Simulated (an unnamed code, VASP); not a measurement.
# Cross-check of Al48N47 (V_N) between VASP and the unnamed code

One calculation is typed for both programs; each brings its own data sets. How far apart do they land? The cell is taken from a series of runs on this material, whose earlier steps may have relaxed, scaled, displaced or heated it; both programs get it as it stands.

Method: plane waves, with VASP 6.6.1 beside it; r2SCAN, in the unnamed code.

## 1. Set-up

The cell holds 95 atoms: 48 Al and 47 N. Its edges and angles: a = 10.761 Å, b = 10.761 Å, c = 9.956 Å, α = 90.0°, β = 90.0°, γ = 120.0°. It derives from AlN (AlN (P6_3mc)). Nearest the centre at fractional (0.667, 0.500, 0.440): Al41 at 1.74 Å, Al42 at 1.79 Å, Al28 at 1.82 Å, Al38 at 1.87 Å, Al44 at 3.02 Å, N88 at 3.05 Å, N75 at 3.05 Å, N73 at 3.07 Å. The cell carries charge −1.

## 2. The unnamed code: single point, r2SCAN

The unnamed code runs on its PAW soft_1 files.

With cell and atoms fixed, the geometry can't cause a difference; cores, projectors, grids and the points listed under the comparison can.

The input, input.yaml:

```yaml
crystal:
  checkpoint: "../qm1_M2.relax.run"
  host: checkpoint
total_charge: -1
basis:
  ecutwfc: 500
  xc_grid: 2
hamiltonian:
  xc: r2scan
  pseudopotentials: { kind: paw, paw: { folder: soft_1 } }
kpoints:
  mp_grid: { grid: [2, 2, 2], shift: [0.5, 0.5, 0.5] }
magnetization:
  spin_polarized: true
  initial_magnetization: 2
  spin_locking: { lock_magnetization: hard }
scf:
  occupations: { method: fermi_dirac, width: 0.01 }
  max_iter: 60
output:
  forces: true
  eigenvalues: true
  charged_corrections:
    epsilon: [4.49, 4.49, 4.72]
    static_epsilon: [8.15, 8.15, 9.65]
    defect_position: [0.666667, 0.5, 0.440398]
  eigenstates: { localisation: true }
  populations: true
  efg: {}
checkpoint:
  read: "../qm1_M2.relax.run"
  write: "../qm1_M2.point.run"
  compress: false
  write_wavefunctions: false
  write_every: 100000
```

Run with:

```sh
$ dft run input.yaml --threads 8 --pin off --max-ram 15073MiB --backend cpu --events-out ev --progress --plain --runs-dir out
```

Numbers of over 12 decimals in the logs are rounded to 6 here.

The program printed:

```text
Warning: This run holds its total moment fixed (magnetization.spin_locking.lock_magnetization: hard) and mixes its density by anderson or broyden (scf.mixing.algorithm, typed or taken by auto). Slabs with a fixed moment have converged under broyden above another state at the same moment, at the default mixing steps and at smaller ones, and under scf.lower_state_search: standard, light or off a state that such a mixer [...]
crystal.checkpoint: the structure is that of <dir>, a `relax` run, at its step 10: its result, under r2scan at a charge of -1 e; 95 atoms read, 0 with a starting moment; crystal.structure_sha256 for this input is
Engine: dft, aarch64-unknown-linux-gnu
Pseudopotentials: kind: paw
Pseudopotential: Al, paw, valence charge 3, recommended cutoff 500 eV (meta_gga), soft_1/Al.paw
Pseudopotential: N, paw, valence charge 5, recommended cutoff 500 eV (meta_gga), soft_1/N.paw
Functional definition: r2SCAN
  parameter k0 = 0.174
  parameter k1 = 0.065
  parameter a1 = 4.9479
  exchange = r2scan_x(k0 = k0, k1 = k1, a1 = a1)
  correlation = r2scan_c
Crystal: 95 atoms, lattice volume = 998.542 Å³
Basis set: ecut = 500 eV, 25363 PW (Γ), exchange–correlation on 160×160×150 points (8 copies of the dense FFT grid, shifted against one another)
Bands: 286, of which v1, the nominal top of the filled ones, is band 190 counted from 1 (189 counted from 0)
Symmetry: 1 space group operations
Space group: P1 (ITA 1), of the structure as read, at distance tolerance 1.0e-4 Å
Magnetic group: BNS 1.1 (UNI 1), of the structure as read, at distance tolerance 1.0e-4 Å
k-points: 4 of 8 (time reversal used)
Non-local potential: Al, projectors of the file, l = 0: 2, l = 1: 2, l = 2: 1
Non-local potential: N, projectors of the file, l = 0: 2, l = 1: 2, l = 2: 1
PAW form: soft (Blöchl's): semilocal exchange-correlation on the pseudo side does not see the compensation charge
PAW frozen core: Al, regenerated for the run's functional (the file was generated under x = pbe(κ = 0.804, μ = 0.219515), c = pbe(β = 0.066725))
PAW frozen core: N, regenerated for the run's functional (the file was generated under x = pbe(κ = 0.804, μ = 0.219515), c = pbe(β = 0.066725))
PAW one-centre angular grid: Al, 302 points (default); XC on 160 Gauss nodes
PAW one-centre angular grid: N, 302 points (default); XC on 160 Gauss nodes
Initial density: read from a saved state, or passed on in memory by an earlier SCF of this step, an earlier step, the calling program or the single point that the run made first
Stability of the state it starts from, as read at its close in the collinear treatment: not read, because the mixer in use, unlike msr1, does not test its closes by its own steps (another_mixer); its run was given moments
Starting moments: Σ|m| = 2 μB on 95 of 95 sites; this step starts from the density that it was given
Initial wavefunctions: pseudopotential atomic-orbital guess — the wavefunctions supplied were not used: k-point sampling differs
Functional: x = r2scan, c = r2scan; τ floored in thin density (d = 2e-4 eV/Å³)
iter 1 solved again at ethr=1.67e-7 eV; its pass at ethr=3.10e-3 eV (dr2=6.35e-4 eV) is discarded
SCF iter   1: F=—  HF=-44165.243332 eV  |F-HF|=—  |Δ(HF+E_count)|=         —  Δρ=1.36e-4 (↑1.36e-4 ↓1.01e-4)  dr2=2.89e-4  dr2_τ=4.56e-6  dr2_m=4.80e-5  M=2.000 μB ∫|m|=2.179 μB  β_m=1.20  ethr=1.67e-7  ⟨swp⟩=12.1  Hψ=18473  notcnv=0  defer=4
preconditioner: auto → Resta (q_TF=auto, 2.323 Å⁻¹)  ε∞=3.7  [insulator: Δε(μ)=1.232 eV  Ē_g=14.053 eV  σ=0.010 eV  W_gap=1.00  n_scr=198 (ndim 8)  ℏωp=22.9 eV  f_vac=0.000  D(μ)=0.00/eV (n_scr^D=0)  ε∞_Penn≈3.7]
spin=Collinear: Resta preconditioning applied to the charge; magnetization (m = ρ↑ − ρ↓) channel mixes plain (no charge-response kernel on spin).
SCF iter   2: F=—  HF=-44165.243477 eV  |F-HF|=—  |Δ(HF+E_count)|=   1.45e-4  Δρ=7.76e-5 (↑7.76e-5 ↓6.58e-5)  dr2=1.69e-4  dr2_τ=6.59e-7  dr2_m=2.55e-6  M=2.000 μB ∫|m|=2.179 μB  β_m=1.20  ethr=7.61e-8  ⟨swp⟩=2.5  Hψ=3749  notcnv=0  defer=3  κ⁻¹=1.0e0(r=1)
SCF iter   3: F=—  HF=-44165.243474 eV  |F-HF|=—  |Δ(HF+E_count)|=   2.85e-6  Δρ=4.27e-5 (↑4.15e-5 ↓4.27e-5)  dr2=6.65e-5  dr2_τ=1.84e-7  dr2_m=1.75e-7  M=2.000 μB ∫|m|=2.180 μB  β_m=1.20  ethr=4.45e-8  ⟨swp⟩=2.5  Hψ=2803  notcnv=0  defer=3  κ⁻¹=1.7e-1(r=2)
[...]
k-point 2 ↑: bands = [... 186 lower, 6.5366, 6.6063, 6.8827, 10.2465, 10.2867, 11.5186, 12.4490, 12.4750, ... 92 higher]
  k-point 3 ↓: bands = [... 186 lower, 6.5593, 6.6324, 7.3427, 11.5567, 11.7776, 11.8777, 12.4933, 12.6999, ... 92 higher]
--- Löwdin populations: 95 sites ---
  site symbol       q [e]    m [muB]
     0     Al      1.8727     0.0002
     1     Al      1.8718     0.0001
     2     Al      1.8716     0.0006
     3     Al      1.8726     0.0039
     4     Al      1.8730     0.0090
     5     Al      1.8725     0.0043
     6      N      6.0720     0.0058
     7      N      6.0713     0.0002
     8      N      6.0739     0.0519
     9      N      6.0697     0.0001
    10      N      6.0719     0.0008
    11      N      6.0696     0.0001
    12     Al      1.8706     0.0005
    13     Al      1.8706     0.0012
    14     Al      1.8716     0.0022
    15     Al      1.8716     0.0005
    16     Al      1.8715     0.0006
    17     Al      1.8716     0.0005
    18      N      6.0723     0.0002
    19      N      6.0722     0.0009
    20      N      6.0736     0.0034
    21      N      6.0744     0.0013
    22      N      6.0734     0.0005
    23      N      6.0744     0.0013
[...]
87     Al      1.8727     0.0053
    88     Al      1.8754     0.0101
    89      N      6.0737     0.0032
    90      N      6.0722    -0.0009
    91      N      6.0737     0.0030
    92      N      6.0740     0.0009
    93      N      6.0767     0.0643
    94      N      6.0634     0.0401
  spilling = 0.008672 (of n_electrons = 380.000000)
```

The job ended after 2.8 min (8 threads of Arm Neoverse V2, shared host; peak memory 12 GiB).

## 3. VASP: single point, r2SCAN

The same cell, functional, mesh and smearing now go to VASP, with its own data sets.

Lines of VASP's logs that name or quote its potential files are left out.

The input, INCAR:

```
SYSTEM = Al48N47
PREC = Accurate
ENCUT = 580
EDIFF = 1E-06
NELM = 200
ISMEAR = -1
SIGMA = 0.01
LREAL = Auto
ALGO = Normal
METAGGA = R2SCAN
LASPH = .TRUE.
NELECT = 380
NBANDS = 256
ISPIN = 2
MAGMOM = 0 0 -0 0 0 0 0 0 0 0 0 0 -0 0 0 -0 0 -0 0 0 0 0 0 0 -0 0 -0 0.04 0 0 0 0 0 0 0 0 0 0.05 0 0 0.04 0.04 0 0 0 0 0 0 0.01 0 0.04 0 0 0 0 0 0 0 0 0 0.05 0 0.01 0 0 0 0 0 0 0 0 0 0.01 0 0.01 0.04 0 0 0 0 0 0.03 0 0 0.02 0.03 0 0.01 0.04 0 -0 0 0 0.05 0.03
LORBIT = 11
LWAVE = .FALSE.
LCHARG = .FALSE.
ISIF = 2
ISYM = 0
NUPDOWN = 2
GGA_COMPAT = .FALSE.
LMIXTAU = .TRUE.
```

The input, POSCAR:

```
Al48N47
1.0
    9.3195654863      5.3806537569      0.0000000000
   -9.3195655856      5.3806535849      0.0000000000
    0.0000000000      0.0000000000      9.9564777190
Al N
48 47
Direct
    0.9985501084      0.1655215733      0.2504895019
    0.1655251126      0.9990556012      0.2504020435
    0.3326802208      0.3322618087      0.2492473594
    0.9986771114      0.3349168913      0.4993237150
[... 1 atom line left out ...]
    0.3332462543      0.0016875626      0.4993879967
[... 2 atom lines left out ...]
    0.3320357588      0.3324927330      0.7491658954
[... 3 atom lines left out ...]
    0.9995523262      0.6657422962      0.2491412822
[... 2 atom lines left out ...]
    0.9965501942      0.8303037177      0.4993509763
[... 1 atom line left out ...]
    0.3354571074      0.4997002966      0.4994614336
    0.9997457851      0.6663717429      0.7487689828
[... 5 atom lines left out ...]
    0.4996824243      0.1680819051      0.2503804448
[... 1 atom line left out ...]
    0.8324945685      0.3345242178      0.2502283334
    0.5014234717      0.3450899851      0.4972901159
    0.6659540192      0.1696060939      0.4993316119
    0.8306437285      0.9979695264      0.4999617419
    0.4989738801      0.1658169673      0.7487204437
[... 1 atom line left out ...]
    0.8328764695      0.3329784964      0.7483419075
    0.4994261182      0.3326763010      0.9960131661
[... 2 atom lines left out ...]
    0.5008670445      0.6649326320      0.2511698645
    0.6667320516      0.4948304587      0.2526176112
    0.8314088180      0.8303555486      0.2512213789
    0.5017304824      0.8329996123      0.4999275957
    0.6670322896      0.6510081311      0.5041417186
    0.8298829182      0.5107695694      0.4963063975
    0.4991416514      0.6668973941      0.7509562174
    0.6658433341      0.5005702983      0.7434987487
    0.8328693974      0.8338333994      0.7509190025
[... 1 atom line left out ...]
    0.6660378522      0.6644357939      0.9986603416
    0.8327077028      0.4992757192      0.9956419592
[... 2 atom lines left out ...]
    0.3255336522      0.3293476319      0.4390387491
[... 9 atom lines left out ...]
    0.0070327914      0.6701467846      0.4388626194
[... 2 atom lines left out ...]
    0.9993984075      0.8326080593      0.1903822088
[... 1 atom line left out ...]
    0.3327041672      0.4992228600      0.1905089376
[... 3 atom lines left out ...]
    0.9991777728      0.8330767428      0.6907426016
[... 1 atom line left out ...]
    0.3327399648      0.4997828205      0.6908262759
    0.4996409982      0.1708631593      0.4412632342
[... 1 atom line left out ...]
    0.8320963907      0.3377913346      0.4411504697
    0.4969413078      0.3304902717      0.1851550530
    0.6660529917      0.1664011344      0.1907315336
[... 4 atom lines left out ...]
    0.4969862742      0.3303923474      0.6918701337
    0.6659170696      0.1661153507      0.6901611727
[... 1 atom line left out ...]
    0.5024307442      0.6666138772      0.4410442567
    0.8303563636      0.8316823225      0.4409490206
[... 1 atom line left out ...]
    0.6660788092      0.6634663704      0.1902826142
    0.8356223623      0.4995680198      0.1845288071
[... 4 atom lines left out ...]
    0.6659790361      0.6702835553      0.6969600606
    0.8344561898      0.4993951827      0.6911637207
```

The input, KPOINTS:

```
Points of the shifted mesh
8
Reciprocal
 0.2500000000  0.2500000000  0.2500000000 1
 0.2500000000  0.2500000000  0.7500000000 1
 0.2500000000  0.7500000000  0.2500000000 1
 0.2500000000  0.7500000000  0.7500000000 1
 0.7500000000  0.2500000000  0.2500000000 1
 0.7500000000  0.2500000000  0.7500000000 1
 0.7500000000  0.7500000000  0.2500000000 1
 0.7500000000  0.7500000000  0.7500000000 1
```

The projector-augmented-wave data sets are Al and N (PBE family, release 64).

Run with:

```sh
$ export OMP_NUM_THREADS=3
$ mpirun -np 1 vasp_std
```

The program printed:

```text
[banner, memory and clock lines left out]
running    1 mpi-ranks, on    1 nodes
[...]
Offloading initialized ...    1 GPUs detected
[...]
|                                                                             |
|               ----> ADVICE to this user running VASP <----                  |
|                                                                             |
|     You enforced a specific xc type in the INCAR file but a different       |
|     [... a line on the potential file left out ...]
|     I HOPE YOU KNOW WHAT YOU ARE DOING!                                     |
|                                                                             |

 LDA part: xc-table for (None), standard interpolation
 POSCAR, INCAR and KPOINTS ok, starting setup
[...]
entering main loop
       N       E                     dE             d eps       ncg     rms          rms(c)
DAV:   1     0.155526178241E+04    0.15553E+04   -0.19478E+05  8192   0.152E+03
DAV:   2    -0.899037760273E+03   -0.24543E+04   -0.23476E+04 10160   0.302E+02
DAV:   3    -0.109910952871E+04   -0.20007E+03   -0.19831E+03  9856   0.928E+01
DAV:   4    -0.110251184686E+04   -0.34023E+01   -0.33845E+01  9768   0.126E+01
DAV:   5    -0.110258080379E+04   -0.68957E-01   -0.68863E-01  9912   0.167E+00BRMIX: very serious problems
 the old and the new charge density differ
 old charge density:   379.00000 new  380.00000
    0.613E+01
DAV:   6    -0.890006086119E+03    0.21257E+03   -0.35330E+02  9448   0.313E+01    0.254E+01
DAV:   7    -0.896351959177E+03   -0.63459E+01   -0.26477E+01  9568   0.969E+00    0.163E+01
DAV:   8    -0.897484477253E+03   -0.11325E+01   -0.22038E+00  9040   0.377E+00    0.320E+00
DAV:   9    -0.897399542997E+03    0.84934E-01   -0.33642E-01 10008   0.113E+00    0.138E+00
[...]
DAV:  15    -0.897400841353E+03   -0.14177E-05   -0.53712E-06  7952   0.511E-03    0.111E-02
DAV:  16    -0.897400844841E+03   -0.34882E-05   -0.28194E-06  6832   0.378E-03    0.542E-03
DAV:  17    -0.897400845444E+03   -0.60298E-06   -0.11906E-06  5176   0.253E-03
   1 F= -.89740085E+03 E0= -.89740085E+03  d E =-.760766E-11  mag=     2.0000
```

Parts of OUTCAR (step 3):

```text
  FREE ENERGIE OF THE ION-ELECTRON SYSTEM (eV)
  ---------------------------------------------------
  free  energy   TOTEN  =      -897.4008454441 eV

  energy  without entropy=     -897.4008454441  energy(sigma->0) =     -897.40084544

 magnetization (x)
# of ion       s       p       d       tot
------------------------------------------
    1        0.000   0.000   0.000   0.000
    2        0.000   0.000   0.000   0.000
    3       -0.001  -0.001   0.000  -0.001
    4        0.001   0.001   0.000   0.002
    5        0.003   0.003   0.000   0.006
    6        0.001   0.001   0.000   0.002
    7        0.000   0.000   0.000   0.000
    8        0.000   0.000   0.000   0.000
    9        0.000   0.001   0.000   0.001
   10       -0.000   0.000   0.000   0.000
   11        0.000   0.000   0.000   0.000
   12       -0.000   0.000   0.000   0.000
   13       -0.001  -0.001   0.000  -0.001
[...]
--------------------------------------------------
tot          0.228   0.525   0.000   0.753
```

The run ends at a pressure of 1.43 GPa, with forces up to 0.028 eV/Å.

## 4. Differences

Known differences besides the potentials themselves: VASP starts from the moments at which the unnamed code ended; VASP keeps PBE cores, the unnamed code makes them for the functional; the cutoff is 500 eV in the unnamed code and 580 eV in VASP (PREC = Accurate, projectors in real space); site moments are counted in spheres of each program's own size. Total energies have different zeros and are not compared.

Compared:

| quantity | unnamed code | VASP | difference |
| --- | --- | --- | --- |
| total moment, fixed by the input (μB) | 2.00 | 2.00 | 0.00 |
| moment on Al38 (μB) | 0.05 | 0.09 | -0.04 |
| moment on Al28 (μB) | 0.04 | 0.08 | -0.04 |
| moment on Al42 (μB) | 0.04 | 0.08 | -0.03 |
| moment on Al41 (μB) | 0.04 | 0.06 | -0.02 |

The largest component of a force difference here is 15 meV/Å. The cell carries a charge of -1 e against a uniform background, so its pressure also hangs on how the neutralising background is counted, and in a defect's cell a gap may be the spacing between its levels.

## 5. Outcome

| Item | Value |
| --- | --- |
| difference in moment on Al38 (single point, r2SCAN) | -0.045 μB |

The difference in moment on Al38 is -0.045 μB (single point, r2SCAN). How closely two codes agree says nothing of how well the functional describes the real material.

[Lines on the potential files, build, host, timing and source positions are cut from VASP's logs without a mark.]

[Logs are printed without paths, hosts, clocks, repeated set-up lines and the standing remarks that a program may print on its own settings, such as how far it seeks lower states.]

[Hosts, paths, dates, database ids (printed as entryN), source tags and the programs' standing remarks are cut or masked in the printed files.]

[VASP runs that did not converge can be left out without a line of their own.]
